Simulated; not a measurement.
# BiF₃ (Fm-3m), a vibration from a frozen displacement

Theory: DFT PBE+D3(BJ), scalar-relativistic, plane waves, PAW. Cutoff 420 eV, Γ-centred 8×8×8 k-points, Gaussian smearing of 0.05 eV. Spin–orbit coupling is left out, which matters for the heavy elements here. No spin polarisation. Energies are free energies at this smearing, counted from the undisturbed cell; pressure is positive in compression.

The starting cell (relaxed at this level):

```
CELL_PARAMETERS angstrom
0.00000 2.87537 2.87537
2.87537 0.00000 2.87537
2.87537 2.87537 0.00000
ATOMIC_POSITIONS crystal
Bi 0.00000 0.00000 0.00000
F 0.50000 0.50000 0.50000
F 0.25000 0.25000 0.25000
F 0.75000 0.75000 0.75000
```

Atom 3 (F) is moved by x along the Cartesian unit vector (0.707, -0.707, 0.000); the cell and all other atoms stay fixed. The cell's volume is 47.55 Å³; the moved atoms weigh 18.998 u together and the others 246.977 u. Some rows repeat others by symmetry and weren't run.

| x (Å) | ΔE (meV/cell) | total force on the moved atoms along the move (eV/Å) | pressure (GPa) |
| --- | --- | --- | --- |
| -0.3000 | 260.37 | 1.8194 | 2.7896 |
| -0.2700 | 208.97 | 1.6088 | 2.2403 |
| -0.2400 | 163.75 | 1.4073 | 1.7551 |
| -0.2100 | 124.45 | 1.2138 | 1.3319 |
| -0.1800 | 90.85 | 1.0274 | 0.9688 |
| -0.1500 | 62.74 | 0.8470 | 0.6643 |
| -0.1200 | 39.98 | 0.6716 | 0.4170 |
| -0.0900 | 22.41 | 0.5002 | 0.2259 |
| -0.0600 | 9.93 | 0.3318 | 0.0899 |
| 0.0000 | 0.00 | 0.0000 | -0.0184 |
| 0.0600 | 9.93 | -0.3318 | 0.0899 |
| 0.0900 | 22.41 | -0.5002 | 0.2259 |
| 0.1200 | 39.98 | -0.6716 | 0.4170 |
| 0.1500 | 62.74 | -0.8470 | 0.6643 |
| 0.1800 | 90.85 | -1.0274 | 0.9688 |
| 0.2100 | 124.45 | -1.2138 | 1.3319 |
| 0.2400 | 163.75 | -1.4073 | 1.7551 |
| 0.2700 | 208.97 | -1.6088 | 2.2403 |
| 0.3000 | 260.37 | -1.8194 | 2.7896 |

**Question.** What frequency belongs to this motion?

**Answer.** The force constant is k = −dF/dx = 5.530 eV/Å², from the parabola through x = -0.0600, 0 and 0.0600. In every cell the moved atoms swing against the rest, so the mass is μ = m₁m₂/(m₁ + m₂) = 17.641 u, and ν̃ = 521.5 cm⁻¹ × √(|k|/μ) = 292 cm⁻¹. The pattern needn't be a normal mode: ν̃² is then a weighted mean of the squared nonzero frequencies at the zone centre of this cell, taken without macroscopic field, so it lies between the lowest and the highest of them.

**Question.** How far does the harmonic law reach?

**Answer.** At x = -0.300 Å, kx²/2 = 248.83 meV against the computed 260.37 meV (+4.6 %): the well is still close to harmonic there.

**Question.** The pressure changes with x². What does that say about the frequency under compression?

**Answer.** With E = k(V)x²/2, k ∝ V^(−2γ) and x scaling with the cell as V^(1/3), P − P0 = −∂E/∂V = (2γ − 2/3) ΔE/V. At x = 0.0900 Å, V(P − P0) = 47.55 × 0.24429 / 160.2 eV = 72.49 meV and ΔE = 22.41 meV, so γ = 1/3 + V(P − P0)/(2ΔE) = 1.95. This is the Grüneisen parameter of the motion under uniform scaling of the cell: shrinking the cell evenly by 1 % in volume raises the frequency by about 1.95 %.

Cost: 10 runs of about 1.9 core-minutes in all, on Arm Neoverse V2 (shared hosts).